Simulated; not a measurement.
**TlCl: strain energy, fitted**

TlCl, Fm-3m, a = 6.529 Å. This isn't the usual stable structure of the compound. The program: PBE, PAW, 420 eV, Γ-centred 6×6×4 mesh on 4 atoms, Gaussian smearing 0.02 eV; no spin polarisation. Series: uniaxial strain along a, with b, c and atoms relaxed; x is the strain in per cent. The axes a, b, c are those of the computed cell (4.617, 4.617, 6.529 Å), along [1 1 0], [-1 1 0], [0 0 1] of the cell named above. y is the free energy over the unstrained cell, V0 = 34.789 Å³/atom.

```tsv
x (%)	y (meV/atom)
-3.0	1.42
-2.0	0.63
-1.0	?
0.0	0.00
1.0	0.14
2.0	0.58
3.0	1.33
```

Task: Fit y = c2 x² + c3 x³ to the other rows, turn c2 into a modulus, and predict the missing energy.

Result: Least squares on the rows shown. y = 0.1525 x² − 0.001791 x³. In eV per unit strain² c2 is 1.525; this is Young's modulus along the axis (E = ½ Y V0 ε²): 2 × 1.525 × 160.2 / (34.789) = 14.0 GPa. Energies this small carry numerical noise of a few hundredths of a meV. At x = -1.0 the fit asked for gives 0.15 meV/atom. The run gave 0.16 meV/atom, so the fit is 0.01 meV/atom too low, within twice the rms miss on the fitted rows (0.009 meV/atom).

Spin–orbit coupling is left out, which can shift energies with elements as heavy as these.

Run times: 14 of the runs behind this (inputs of 4 atoms) needed 3.7 to 38 s of wall time each (median 27 s), on one thread (processor not recorded). Among them: PBE single point, 3.7 s; PBE cell relaxation (6 runs), 35 to 38 s each. Each time covers all that its run computed. The program was a development build.
